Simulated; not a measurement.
# HfMoC2 (P1): convergence with k mesh

Aim: find how far k mesh must go before the results for HfMoC2 settle, at PBEsol. This setting moves, with any that are tied to it; all else stays.

Everything below comes from runs of the program. Logs are shortened: lines on timing, memory, paths and dates and some standing lists are left out, and cuts for length are marked.

## 1. The cell of the first run

The typed cell holds 4 atoms: a = 3.191 Å, b = 3.191 Å, c = 4.485 Å, α = 90.00°, β = 90.00°, γ = 90.00°.

The cell comes from a database or a generator and needn't be the stable form of this composition.

The cell isn't the ideal one: atoms moved at random, drawn with an rms of 0.05 Å.

## 2. With k mesh 3 × 3 × 2

Contents of input.yaml:

```yaml
crystal:
  lattice:
    - [3.191423, 0.0, 0.0]
    - [0.0, 3.191423, 0.0]
    - [0.0, 0.0, 4.485164]
  atoms:
    - { symbol: Hf, position: [-0.008724, 0.001195, -0.009397] }
    - { symbol: Mo, position: [0.507081, 0.498439, 0.505481] }
    - { symbol: C, position: [0.490226, 0.477247, 0.01013] }
    - { symbol: C, position: [0.011342, -0.006331, 0.496039] }
hamiltonian:
  xc: pbesol
  pseudopotentials: { kind: paw }
kpoints:
  mp_grid: { grid: [3, 3, 2] }
scf:
  occupations: { method: gaussian, width: 0.05 }
output:
  forces: true
  stress: true
  eigenvalues: true
```

Potentials or basis: built-in PAW.

Run with:

```
$ dft run input.yaml --threads 2 --pin off --max-ram 5632MiB --backend cpu --events-out ev --progress --plain --runs-dir out
```

The program printed:

```text
Warning: RAYON_NUM_THREADS=2 ignored (pool sized by the plan → 2); use --threads N
Engine: dft, aarch64-unknown-linux-gnu
Pseudopotentials: kind: paw
Pseudopotential: Hf, paw, valence charge 26, recommended cutoff 420 eV (normal), Hf.paw
Pseudopotential: Mo, paw, valence charge 14, recommended cutoff 420 eV (normal), Mo.paw
Pseudopotential: C, paw, valence charge 4, recommended cutoff 420 eV (normal), C.paw
Functional definition: PBEsol
  exchange = pbesol_x
  correlation = pbesol_c
Crystal: 4 atoms, lattice volume = 45.682 Å³
Basis set: ecut = 420 eV, 903 PW (Γ), exchange–correlation on 48×48×60 points (8 copies of the dense FFT grid, shifted against one another)
Bands: 29, of which v1, the nominal top of the filled ones, is band 24 counted from 1 (23 counted from 0)
Symmetry: 1 space group operations
Space group: P1 (ITA 1), of the structure as read, at distance tolerance 3.6e-5 Å
k-points: 10 of 18 (time reversal used)
Non-local potential: Hf, projectors of the file, l = 0: 3, l = 1: 2, l = 2: 2, l = 3: 3
Non-local potential: Mo, projectors of the file, l = 0: 3, l = 1: 2, l = 2: 2, l = 3: 1
Non-local potential: C, projectors of the file, l = 0: 2, l = 1: 2, l = 2: 1
PAW form: soft (Blöchl's): semilocal exchange-correlation on the pseudo side does not see the compensation charge
PAW frozen core: Hf, regenerated for the run's functional, and the local potential with it (the file was generated under x = pbe(κ = 0.804, μ = 0.2195149727645171), c = pbe(β = 0.06672455060314922))
PAW frozen core: Mo, regenerated for the run's functional, and the local potential with it (the file was generated under x = pbe(κ = 0.804, μ = 0.2195149727645171), c = pbe(β = 0.06672455060314922))
PAW frozen core: C, regenerated for the run's functional, and the local potential with it (the file was generated under x = pbe(κ = 0.804, μ = 0.2195149727645171), c = pbe(β = 0.06672455060314922))
PAW one-centre angular grid: Hf, 590 points (default); XC on 64 Gauss nodes
PAW one-centre angular grid: Mo, 590 points (default); XC on 64 Gauss nodes
PAW one-centre angular grid: C, 110 points (default); XC on 64 Gauss nodes
Initial density: superposition of atomic densities (neutral atoms: chi_scale 0, normalization atom), corrected by the library's trained network
Initial wavefunctions: pseudopotential atomic-orbital guess
Functional: x = pbesol(κ = 0.804, μ = 0.12345679012345678), c = pbesol(β = 0.046)
SCF iter   1: F=—  HF=-20990.290238 eV  |F-HF|=—  |Δ(HF+E_count)|=         —  Δρ=2.46e-2  dr2=3.09e-1  ethr=1.77e-3  ⟨swp⟩=5.8  Hψ=1120  notcnv=0
preconditioner: auto → none  [insulator: Δε(μ)=0.085 eV  Ē_g=17.183 eV  σ=0.050 eV  W_gap=0.53  n_scr=14 (ndim 8)  ℏωp=36.4 eV  f_vac=0.000  D(μ)=9.56/eV (n_scr^D=180)  ε∞_Penn≈5.5]
SCF iter   2: F=—  HF=-20990.238550 eV  |F-HF|=—  |Δ(HF+E_count)|=   5.17e-2  Δρ=6.66e-3  dr2=1.92e-2  ethr=6.44e-4  ⟨swp⟩=2.0  Hψ=408  notcnv=0  defer=7
SCF iter   3: F=—  HF=-20990.235949 eV  |F-HF|=—  |Δ(HF+E_count)|=   2.60e-3  Δρ=2.62e-3  dr2=1.45e-3  ethr=4.00e-5  ⟨swp⟩=2.5  Hψ=388  notcnv=0  defer=7
SCF iter   4: F=—  HF=-20990.235783 eV  |F-HF|=—  |Δ(HF+E_count)|=   1.66e-4  Δρ=1.35e-3  dr2=6.63e-4  ethr=3.02e-6  ⟨swp⟩=2.6  Hψ=483  notcnv=0  defer=7
SCF iter   5: F=—  HF=-20990.235678 eV  |F-HF|=—  |Δ(HF+E_count)|=   1.05e-4  Δρ=5.02e-4  dr2=8.06e-5  ethr=1.38e-6  ⟨swp⟩=2.4  Hψ=426  notcnv=0  defer=7
SCF iter   6: F=—  HF=-20990.235665 eV  |F-HF|=—  |Δ(HF+E_count)|=   1.35e-5  Δρ=1.13e-4  dr2=2.82e-6  ethr=1.68e-7  ⟨swp⟩=1.5  Hψ=296  notcnv=0  defer=7
SCF iter   7: F=—  HF=-20990.235665 eV  |F-HF|=—  |Δ(HF+E_count)|=   5.29e-8  Δρ=3.68e-5  dr2=3.27e-7  ethr=5.87e-9  ⟨swp⟩=2.3  Hψ=483  notcnv=0  defer=7
SCF iter   8: F=-20990.235665 eV  HF=-20990.235665 eV  |F-HF|=6.69e-9  |Δ(HF+E_count)|=   1.34e-8  Δρ=1.19e-5  dr2=2.37e-8  ethr=2.08e-10  ⟨swp⟩=7.3  Hψ=1217  notcnv=0
SCF 1 converged in 8 iterations: F = -20990.235665 eV  dr2 = 2.37e-8
SCF converged after 8 iterations
Free energy (F): -20990.235665 eV
Harris-Foulkes:  -20990.235665 eV  (|F-HF|=6.69e-9)
Internal energy: -20990.222032 eV  (E = F + TS)
E sigma→0 (E₀):  -20990.228848 eV
Entropy (-TS):   -0.013633 eV (-3.408 meV/atom)
Fermi energy:    20.558673 eV
--- Per-component energies (eV) ---
  E_band       = 78.032119
  E_kinetic    = 1041.098941
  E_local      = -6151.335345  (includes V_loc(G=0)·N_el)
  E_nonlocal   = -1041.028622
  E_hartree    = 2791.755981
  E_xc         = -576.864799
  E_vxc        = -615.004278  (∫ρ·V_xc dr)
  E_paw        = -10141.216133  (= ΣΔE_a)
  E_vpaw       = 1260.791059  (= ΣTr[D̂ρ^β])
  E_aug_tail   = 0.000067  (compensation charges beyond the density's cutoff)
  E_ewald      = -6914.134712
  E_core_change = 1.502592  (= ΣΔE_core)
  E_smearing   = -0.013633  (= −TS)
  E_closure    = -0.000000  (closes the sum)
  Σ components = -20990.235665   (vs F -20990.235665, Δ=0.00e0)
--- Forces (eV/Å), atoms counted from 1 ---
  atom   1  Hf     0.29419242    -0.44436181     0.72972975
  atom   2  Mo    -0.24898751     0.22236022    -0.97350328
  atom   3  C      0.18886688     0.55965161    -0.23292483
  atom   4  C     -0.23407328    -0.33762414     0.47651768
  max |Σ_I F_I| component: 1.81e-4 eV/Å
--- Stress (GPa, compression-positive) ---
       -2.151608      -0.008479       0.573660
       -0.008479      -2.396134       0.570755
        0.573660       0.570756     -18.615064
  P = ⅓ Tr σ = -7.7209 GPa (-77.209 kbar)
--- Band table (eV; the first three rows and the last of 10) ---
  k-point 0: bands = ["-41.3094", "-41.1416", "-15.4898", "-15.2779", "-15.2720", "-10.0659", "-9.7508", "-9.7492", "6.8717", "8.6345", "8.8595", "8.8807", "8.8880", "8.8950", "8.9260", "8.9291", "8.9317", "16.4595", "16.5735", "18.9846", "19.0273", "19.2457", "19.2947", "19.8275", "20.1368", "20.4590", "20.5839", "20.6912", "21.0868"]
  k-point 1: bands = ["-41.2990", "-41.1522", "-15.4842", "-15.2758", "-15.2700", "-10.1132", "-9.7539", "-9.7523", "8.3342", "8.3609", "8.8828", "8.8900", "8.8922", "8.9251", "8.9299", "8.9303", "9.0443", "15.0116", "15.5672", "17.0649", "18.1030", "18.2368", "18.7046", "18.7228", "19.0279", "20.3374", "22.3888", "22.5843", "24.3369"]
  k-point 2: bands = ["-41.2879", "-41.1341", "-15.4688", "-15.4624", "-15.2469", "-10.1389", "-10.0455", "-9.7022", "8.3917", "8.8078", "8.8730", "8.8984", "8.9066", "8.9113", "8.9164", "8.9520", "9.8668", "14.6620", "15.7855", "16.1644", "16.2199", "17.1043", "17.2081", "19.7967", "20.5608", "22.1144", "22.7855", "23.9180", "24.0251"]
  k-point 9: bands = ["-41.2715", "-41.1212", "-15.4523", "-15.4409", "-15.4341", "-10.0748", "-10.0614", "-10.0245", "8.7518", "8.8218", "8.8888", "8.8954", "8.9060", "8.9234", "8.9304", "9.9074", "10.0394", "14.2773", "14.4786", "15.8009", "16.0127", "16.3692", "16.7514", "21.2933", "21.4975", "21.7611", "23.2700", "23.9967", "24.6320"]
```

It took 1.1 s on 2 threads of Arm Neoverse V1, shared host; peak memory 0.31 GiB.

What came out:

* Free energy: -20990.2357 eV
* Pressure: -7.7 GPa
* Largest force: 1.029 eV/Å
* Band gap on the k mesh: none (metal or under the smearing width)

## 3. With k mesh 3 × 3 × 3

Changes to input.yaml since step 2:

```diff
@@ -14,3 +14,3 @@
 kpoints:
-  mp_grid: { grid: [3, 3, 2] }
+  mp_grid: { grid: [3, 3, 3] }
 scf:
```

Potentials or basis: built-in PAW.

Run with:

```
$ dft run input.yaml --threads 2 --pin off --max-ram 5632MiB --backend cpu --events-out ev --progress --plain --runs-dir out
```

It took 1.4 s on 2 threads of Arm Neoverse V1, shared host; peak memory 0.32 GiB.

What came out:

```
Free energy            : -20990.0660 eV
Pressure               : -6.4 GPa
Largest force          : 0.936 eV/Å
Band gap on the k mesh : none (metal or under the smearing width)
```

## 4. With k mesh 4 × 4 × 3

Changes to input.yaml since step 3:

```diff
@@ -14,3 +14,3 @@
 kpoints:
-  mp_grid: { grid: [3, 3, 3] }
+  mp_grid: { grid: [4, 4, 3] }
 scf:
```

Run with:

```
$ dft run input.yaml --threads 2 --pin off --max-ram 5632MiB --backend cpu --events-out ev --progress --plain --runs-dir out
```

Wall time 2.1 s (2 threads of Arm Neoverse V1, shared host); peak memory 0.34 GiB.

What came out:

```yaml
Free_energy: -20990.3887 eV
Pressure: -7.9 GPa
Largest_force: 1.044 eV/Å
Band_gap_on_the_k_mesh: none (metal or under the smearing width)
```

## 5. With k mesh 5 × 5 × 4

Changes to input.yaml since step 4:

```diff
@@ -14,3 +14,3 @@
 kpoints:
-  mp_grid: { grid: [4, 4, 3] }
+  mp_grid: { grid: [5, 5, 4] }
 scf:
```

Run with:

```
$ dft run input.yaml --threads 2 --pin off --max-ram 5632MiB --backend cpu --events-out ev --progress --plain --runs-dir out
```

Wall time 3.6 s (2 threads of Arm Neoverse V1, shared host); peak memory 0.38 GiB.

Results:

| Quantity | Value |
| --- | --- |
| Free energy | -20990.5007 eV |
| Pressure | -8.1 GPa |
| Largest force | 1.098 eV/Å |
| Band gap on the k mesh | none (metal or under the smearing width) |

## 6. With k mesh 6 × 6 × 5

Changes to input.yaml since step 5:

```diff
@@ -14,3 +14,3 @@
 kpoints:
-  mp_grid: { grid: [5, 5, 4] }
+  mp_grid: { grid: [6, 6, 5] }
 scf:
```

Potentials or basis: built-in PAW.

Run with:

```
$ dft run input.yaml --threads 2 --pin off --max-ram 5632MiB --backend cpu --events-out ev --progress --plain --runs-dir out
```

It took 5.9 s on 2 threads of Arm Neoverse V1, shared host; peak memory 0.42 GiB.

It converged, with:

```
Free energy            : -20990.4549 eV
Pressure               : -7.8 GPa
Largest force          : 1.185 eV/Å
Band gap on the k mesh : none (metal or under the smearing width)
```

## 7. With k mesh 8 × 8 × 6

Changes to input.yaml since step 6:

```diff
@@ -14,3 +14,3 @@
 kpoints:
-  mp_grid: { grid: [6, 6, 5] }
+  mp_grid: { grid: [8, 8, 6] }
 scf:
```

Run with:

```
$ dft run input.yaml --threads 2 --pin off --max-ram 5632MiB --backend cpu --events-out ev --progress --plain --runs-dir out
```

Run time: 12 s. Hardware: 2 threads of Arm Neoverse V1, shared host; peak memory 0.52 GiB.

It converged, with:

| Item | Value |
| --- | --- |
| Free energy | -20990.4781 eV |
| Pressure | -8.4 GPa |
| Largest force | 1.291 eV/Å |
| Band gap on the k mesh | none (metal or under the smearing width) |

## 8. With k mesh 9 × 9 × 7

Changes to input.yaml since step 7:

```diff
@@ -14,3 +14,3 @@
 kpoints:
-  mp_grid: { grid: [8, 8, 6] }
+  mp_grid: { grid: [9, 9, 7] }
 scf:
```

Run with:

```
$ dft run input.yaml --threads 2 --pin off --max-ram 5632MiB --backend cpu --events-out ev --progress --plain --runs-dir out
```

Run time: 16 s. Hardware: 2 threads of Arm Neoverse V1, shared host; peak memory 0.6 GiB.

Results (log left out):

- Free energy: -20990.4785 eV
- Pressure: -8.3 GPa
- Largest force: 1.222 eV/Å
- Band gap on the k mesh: none (metal or under the smearing width)

## 9. With k mesh 11 × 11 × 8

Changes to input.yaml since step 8:

```diff
@@ -14,3 +14,3 @@
 kpoints:
-  mp_grid: { grid: [9, 9, 7] }
+  mp_grid: { grid: [11, 11, 8] }
 scf:
```

Potentials or basis: built-in PAW.

Run with:

```
$ dft run input.yaml --threads 2 --pin off --max-ram 5632MiB --backend cpu --events-out ev --progress --plain --runs-dir out
```

It took 30 s on 2 threads of Arm Neoverse V1, shared host; peak memory 0.79 GiB.

Results (log left out):

```yaml
Free_energy: -20990.5008 eV
Pressure: -8.3 GPa
Largest_force: 1.233 eV/Å
Band_gap_on_the_k_mesh: none (metal or under the smearing width)
```

## 10. With k mesh 14 × 14 × 10

Changes to input.yaml since step 9:

```diff
@@ -14,3 +14,3 @@
 kpoints:
-  mp_grid: { grid: [11, 11, 8] }
+  mp_grid: { grid: [14, 14, 10] }
 scf:
```

Run with:

```
$ dft run input.yaml --threads 2 --pin off --max-ram 5632MiB --backend cpu --events-out ev --progress --plain --runs-dir out
```

Run time: 61 s. Hardware: 2 threads of Arm Neoverse V1, shared host; peak memory 1.3 GiB.

Results (log left out):

* Free energy: -20990.4789 eV
* Pressure: -8.3 GPa
* Largest force: 1.224 eV/Å
* Band gap on the k mesh: none (metal or under the smearing width)

## 11. Result

| k mesh | energy less the tightest run, at zero smearing (meV/atom) | pressure (GPa) | largest force (eV/Å) | SCF cycles | CPU time (s) | peak memory (GiB) |
| --- | --- | --- | --- | --- | --- | --- |
| 3 × 3 × 2 | 62.16 | -7.72 | 1.029 | 8 | 2.1 | 0.31 |
| 3 × 3 × 3 | 105.52 | -6.43 | 0.936 | 8 | 2.5 | 0.32 |
| 4 × 4 × 3 | 23.01 | -7.87 | 1.044 | 8 | 4 | 0.34 |
| 5 × 5 × 4 | -5.39 | -8.06 | 1.098 | 7 | 7 | 0.38 |
| 6 × 6 × 5 | 6.31 | -7.83 | 1.185 | 7 | 12 | 0.42 |
| 8 × 8 × 6 | 0.06 | -8.37 | 1.291 | 7 | 23 | 0.52 |
| 9 × 9 × 7 | 0.04 | -8.33 | 1.222 | 6 | 33 | 0.6 |
| 11 × 11 × 8 | -5.65 | -8.30 | 1.233 | 7 | 59 | 0.79 |
| 14 × 14 × 10 | 0.00 | -8.33 | 1.224 | 7 | 120 | 1.3 |

Against the tightest run, the pressure stays within 0.1 GPa from 8 × 8 × 6 on. Not settled before the last step: the energy (to 1 meV/atom), the largest force (to 0.005 eV/Å). Meshes of other sizes hit other points, so gaps and Fermi surfaces needn't settle smoothly. The tightest run that finished is the yardstick and may itself not be fully converged.

Caveats: the PAW data sets come from PBE, with cores solved anew for the run's functional, which leaves a small shift of forces and pressure.
